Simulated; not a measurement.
A plane-wave DFT run (scalar-relativistic PAW potentials unless the input names others): input and command.

```yaml
crystal:
  lattice:
    - [5.8129367118, -1.8551665411, 0.0]
    - [5.8129367118, 1.8551665411, 0.0]
    - [-0.8037508972, 0.0, 4.8052545811]
  atoms:
    - { symbol: Co, position: [0.0, 0.0, 0.0] }
    - { symbol: Co, position: [0.0, 0.0, 0.5] }
    - { symbol: Co, position: [0.80444698, 0.80444698, 0.67455549] }
    - { symbol: Co, position: [0.19555301, 0.19555301, 0.32544451] }
    - { symbol: Ge, position: [0.8163345, 0.8163345, 0.18169507] }
    - { symbol: Ge, position: [0.18366549, 0.18366549, 0.81830493] }
    - { symbol: Ge, position: [0.56983744, 0.56983744, 0.28241055] }
    - { symbol: Ge, position: [0.43016256, 0.43016256, 0.71758945] }
basis:
  ecutwfc: 420
kpoints:
  mp_grid: { grid: [10, 10, 8] }
hamiltonian:
  xc: pbe
scf:
  occupations: { method: fixed }
  max_iter: 60
output:
  forces: true
  eigenvalues: true
  stress: true
```

```bash
dft run input.yaml --threads 2 --pin off --max-ram 5120MiB --backend cpu --events-out ev --progress --plain --runs-dir out
```

Abridged log:
```
Basis set: ecut = 420 eV, 2013 PW (Γ), exchange–correlation on 90×90×72 points (8 copies of the dense FFT grid, shifted against one another)
Bands: 75, of which v1, the nominal top of the filled ones, is band 62 counted from 1 (61 counted from 0)
Symmetry: 4 space group operations
k-points: 227 of 800
SCF iter   1: F=—  HF=-37685.388184 eV  |F-HF|=—  |Δ(HF+E_count)|=         —  Δρ=2.74e-2  dr2=7.92e-1  ethr=1.77e-3  ⟨swp⟩=4.1  Hψ=48715  notcnv=0  defer=2151
SCF iter   2: F=—  HF=-37686.135915 eV  |F-HF|=—  |Δ(HF+E_count)|=   7.48e-1  Δρ=1.46e-1  dr2=2.11e1  ethr=6.38e-4  ⟨swp⟩=2.1  Hψ=24969  notcnv=0  defer=2097  recentre
SCF iter   3: F=—  HF=-37685.367268 eV  |F-HF|=—  |Δ(HF+E_count)|=   7.69e-1  Δρ=1.40e-2  dr2=1.86e-1  ethr=6.38e-4  ⟨swp⟩=2.3  Hψ=21509  notcnv=0  defer=2042
SCF iter   4: F=—  HF=-37685.366444 eV  |F-HF|=—  |Δ(HF+E_count)|=   8.24e-4  Δρ=1.65e-2  dr2=2.28e-1  ethr=1.50e-4  ⟨swp⟩=2.0  Hψ=20203  notcnv=0  defer=2496
SCF iter   5: F=—  HF=-37685.356750 eV  |F-HF|=—  |Δ(HF+E_count)|=   9.69e-3  Δρ=5.23e-3  dr2=2.52e-2  ethr=1.50e-4  ⟨swp⟩=2.0  Hψ=16299  notcnv=0  defer=2494
SCF iter   6: F=—  HF=-37685.355912 eV  |F-HF|=—  |Δ(HF+E_count)|=   8.38e-4  Δρ=1.84e-3  dr2=2.18e-3  ethr=2.03e-5  ⟨swp⟩=2.0  Hψ=15922  notcnv=0  defer=2497
SCF iter   7: F=—  HF=-37685.355894 eV  |F-HF|=—  |Δ(HF+E_count)|=   1.80e-5  Δρ=1.26e-3  dr2=9.35e-4  ethr=1.75e-6  ⟨swp⟩=2.0  Hψ=19457  notcnv=0  defer=2495
SCF iter   8: F=—  HF=-37685.355787 eV  |F-HF|=—  |Δ(HF+E_count)|=   1.07e-4  Δρ=6.98e-4  dr2=3.06e-4  ethr=7.54e-7  ⟨swp⟩=2.0  Hψ=19657  notcnv=0  defer=2253
SCF iter   9: F=—  HF=-37685.355763 eV  |F-HF|=—  |Δ(HF+E_count)|=   2.36e-5  Δρ=2.14e-4  dr2=2.43e-5  ethr=2.47e-7  ⟨swp⟩=1.1  Hψ=15529  notcnv=0  defer=1558
SCF iter  10: F=—  HF=-37685.355823 eV  |F-HF|=—  |Δ(HF+E_count)|=   5.97e-5  Δρ=7.90e-5  dr2=4.71e-6  ethr=1.96e-8  ⟨swp⟩=1.6  Hψ=16446  notcnv=0  defer=1558
SCF iter  11: F=—  HF=-37685.355823 eV  |F-HF|=—  |Δ(HF+E_count)|=   1.26e-8  Δρ=3.48e-5  dr2=1.10e-6  ethr=3.80e-9  ⟨swp⟩=1.0  Hψ=15467  notcnv=0  defer=1558
SCF iter  12: F=—  HF=-37685.355823 eV  |F-HF|=—  |Δ(HF+E_count)|=   3.03e-8  Δρ=4.42e-5  dr2=1.92e-6  ethr=8.86e-10  ⟨swp⟩=2.0  Hψ=18949  notcnv=0  defer=1558
SCF iter  13: F=—  HF=-37685.355823 eV  |F-HF|=—  |Δ(HF+E_count)|=   5.56e-8  Δρ=1.29e-5  dr2=1.54e-7  ethr=8.86e-10  ⟨swp⟩=1.0  Hψ=15467  notcnv=0  defer=1558
SCF iter  14: F=—  HF=-37685.355823 eV  |F-HF|=—  |Δ(HF+E_count)|=   4.48e-9  Δρ=1.59e-5  dr2=2.40e-7  ethr=8.06e-11  ⟨swp⟩=8.9  Hψ=67225  notcnv=0
SCF iter  15: F=-37685.355823 eV  HF=-37685.355823 eV  |F-HF|=5.64e-9  |Δ(HF+E_count)|=   8.11e-9  Δρ=2.58e-6  dr2=6.91e-9  ethr=8.06e-11  ⟨swp⟩=2.0  Hψ=47534  notcnv=0
SCF 1 converged in 15 iterations: F = -37685.355823 eV  dr2 = 6.91e-9
SCF converged after 15 iterations
Free energy (F): -37685.355823 eV
Harris-Foulkes:  -37685.355823 eV  (|F-HF|=5.64e-9)
Internal energy: -37685.355823 eV  (E = F + TS)
E sigma→0 (E₀):  -37685.355823 eV
Fermi energy:    16.996545 eV
--- Forces (eV/Å), atoms counted from 1 ---
  atom   1  Co     0.00000000     0.00000000     0.00000000
  atom   2  Co     0.00000000     0.00000000     0.00000000
  atom   3  Co    -0.28783414     0.00000000     0.01096003
  atom   4  Co     0.28783414     0.00000000    -0.01096003
  atom   5  Ge    -0.14217615     0.00000000    -0.08138019
  atom   6  Ge     0.14217615     0.00000000     0.08138019
  atom   7  Ge     0.16655015     0.00000000     0.06032804
  atom   8  Ge    -0.16655015     0.00000000    -0.06032804
--- Stress (GPa, compression-positive) ---
        8.840460       0.000000      -0.234418
        0.000000       8.460608       0.000000
       -0.234418       0.000000       6.421411
  P = ⅓ Tr σ = 7.9075 GPa (79.075 kbar)
```

Q: What should be changed?

A: The fault is fixed occupations on a metal: they fill the same number of bands at every k-point, while the true filling differs from point to point (scf.occupations: {"method": "gaussian", "width": 0.1} → {"method": "fixed"}, the first being the value of the sound run). Setting it back cures it. The run converged all the same, with an energy at zero smearing 94.17 meV/atom above the reference's, pressure 7.91 GPa, largest force 0.288 eV/Å, no gap on the mesh, so convergence alone doesn't show that an input is right. A reference run from the same start on usual settings converged with pressure 5.93 GPa, largest force 0.243 eV/Å, no gap on the mesh.

The run took 93 s on 2 threads of Arm Neoverse V1 (shared host), peak memory 1.3 GiB.